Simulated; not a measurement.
**TiAu (Pmma): equation of state**

An exercise on one series of results from a longer session: the logs are not shown, and one member is left open.

Method: DFT PBE, scalar-relativistic, plane waves, PAW.

Spin polarisation is switched off on purpose; where the compound carries moments, volume, stiffness and gap are then not the real material's.

## The system as given

It takes space group Pmma (No. 51, orthorhombic). The conventional cell has a = 4.700 Å, b = 2.901 Å, c = 4.972 Å, α = 90.00°, β = 90.00°, γ = 90.00°. Ti (site symmetry mm2) has 8 Au at 2.83 to 2.90 Å and 4 Ti at 2.90 to 3.01 Å as nearest neighbours. Au (site symmetry mm2) has 8 Ti at 2.83 to 2.90 Å and 4 Au at 2.90 to 2.98 Å as nearest neighbours.

Coordinates:

```cif
data_structure
_symmetry_space_group_name_H-M 'Pmma'
_symmetry_Int_Tables_number 51
_cell_length_a 4.7001
_cell_length_b 2.9011
_cell_length_c 4.9722
_cell_angle_alpha 90.000
_cell_angle_beta 90.000
_cell_angle_gamma 90.000
_cell_volume 67.80
loop_
_atom_site_label
_atom_site_type_symbol
_atom_site_symmetry_multiplicity
_atom_site_Wyckoff_symbol
_atom_site_fract_x
_atom_site_fract_y
_atom_site_fract_z
_atom_site_occupancy
Ti1 Ti 2 e 0.25000 0.00000 0.81046 1
Au1 Au 2 f 0.25000 0.50000 0.31651 1
```

This cell comes from an earlier session at PBE: 16.950 Å³/atom at -0.01 GPa, on a 10×14×8 mesh.

Volume factors to run: 0.980, 1.020, 0.960, 1.040.

The first run:

input.yaml reads:

```yaml
crystal:
  lattice:
    - [4.6685703258, 0.0, 0.0]
    - [0.0, 2.8816783441, 0.0]
    - [0.0, 0.0, 4.9388629208]
  atoms:
    - { symbol: Ti, position: [0.25, 0.0, 0.8104643132] }
    - { symbol: Ti, position: [0.75, 0.0, 0.1895356868] }
    - { symbol: Au, position: [0.25, 0.5, 0.316511086] }
    - { symbol: Au, position: [0.75, 0.5, 0.683488914] }
basis:
  ecutwfc: 420
  ecutrho_ratio: 4
kpoints:
  mp_grid: { grid: [10, 14, 8] }
hamiltonian:
  xc: pbe
scf:
  occupations: { method: gaussian, width: 0.05 }
output:
  forces: true
  stress: true
  eigenvalues: true
relax:
  f_tol: 0.01
  max_steps: 40
  cell: { stress_tol: 0.1, fix: [volume] }
```

Command:

```sh
$ dft run input.yaml --threads 1 --pin off --max-ram 2560MiB --backend cpu --events-out ev --progress --plain --runs-dir out
```

Steps of the session up to this table: Scaling the volume by 0.980; At 1.020 of the relaxed volume; Volume × 0.960; Scaling the volume by 1.040.

One table of the session follows, with a row left open; its other results are not shown here.

It belongs to the step «The fit». 

```
volume (Å³/atom)  energy (meV/atom)  pressure (GPa)
          16.272              12.84            6.34
          16.611                  ?               ?
          16.950               0.00           -0.01
          17.289               2.92           -2.68
          17.628              11.19           -5.07
```

Q: Estimate the row for volume (Å³/atom) = 16.611 from the others.

Worked estimate for «energy (meV/atom)». A straight line through the neighbours (16.272, 12.84) and (16.950, 0.00) gives 12.84 + (0.00 − 12.84) × (16.611 − 16.272) / (16.950 − 16.272) = 6.42; a parabola fitted to 3 rows on both sides gives 3.31.

**Answer.** energy (meV/atom): 3.07; pressure (GPa): 3.00. In «energy (meV/atom)» the line misses by +3.35 and the parabola by +0.24.

Run times: 5 of the runs behind this (inputs of 4 atoms) needed 2.1 to 2.7 min of wall time each (median 2.1 min), on one thread of Intel Xeon at 2.7 GHz. The hosts were shared, so the times are rough. The program was a development build.
